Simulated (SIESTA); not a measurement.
**ZrSeS under changes of volume**

One of the cells (25.311 Å³/atom); the others are scaled copies at fixed shape and fractional positions:

```
CELL_PARAMETERS angstrom
3.75002 0.00000 0.00000
-1.87501 3.24762 0.00000
0.00000 0.00000 6.23482
ATOMIC_POSITIONS crystal
Zr 0.00000 0.00000 0.01251
Se 0.66667 0.33333 0.75338
S 0.33333 0.66667 0.23411
```

The cell comes from a database or a generator and needn't be the stable form of this composition.

```yaml
Program: SIESTA 5.4.2
Functional: LDA
Potentials_or_basis: PseudoDojo 0.4 standard (LDA files)
Basis: DZP (energy shift 0.003 Ry; two zetas on semicore shells)
Grid_cutoff: 800 Ry
Energy_shift: 0.003 Ry
k_mesh: 8 × 8 × 5
Occupations: fermi-dirac, width 0.05 eV
Spin: no spin polarisation
```

```tsv
volume (Å³/atom)	energy over the lowest point (meV/atom)	pressure (GPa)	gap on the mesh (eV)	largest force (eV/Å)
23.792	4.08	2.3	0.43	0.917
24.298	0.00	0.3	0.46	0.640
24.804	1.99	-1.5	0.49	0.384
25.311	9.47	-3.2	0.52	0.266
25.817	21.86	-4.6	0.54	0.331
26.323	?	?	?	?
26.829	59.46	-7.2	0.58	0.709
```

Task: What does the run at 26.323 Å³/atom give?

Result: Energy over the lowest point 38.67 meV/atom; pressure -6.0 GPa; gap on the mesh 0.56 eV; largest force 0.527 eV/Å.

Worked out: A Birch-Murnaghan fit of order 3 (a polynomial in V^(-2/3)) to the other rows has its minimum at 24.38 Å³/atom with B0 = V·E''(V) = 91 GPa and B' = 4.1 at fixed shape and positions, which overstates the stiffness. It gives 38.67 meV/atom at 26.323 Å³/atom, against the run's 38.67, and -dE/dV = -6.0 GPa, against -6.0. A straight line through the other rows of the gap, of slope 1.26 eV per unit of ln V, gives 0.56 eV, against the run's 0.56.

Energies are extrapolated to zero smearing.

Caveats: an odd mesh through Γ misses points on the zone boundary, where band edges often lie; the basis of atomic orbitals isn't converged, which shifts pressures, moduli and gaps. Spin-orbit coupling on Se, Zr is left out.

Cost: 7 timed runs behind this (LDA single point; inputs of 3 atoms) took 65 to 73 s of wall time each (median 68 s), on one thread of Arm Neoverse V1. Launch command of the longest: `siesta ZrSeS.fdf > ZrSeS.out 2>&1`. The hosts were shared with other jobs.
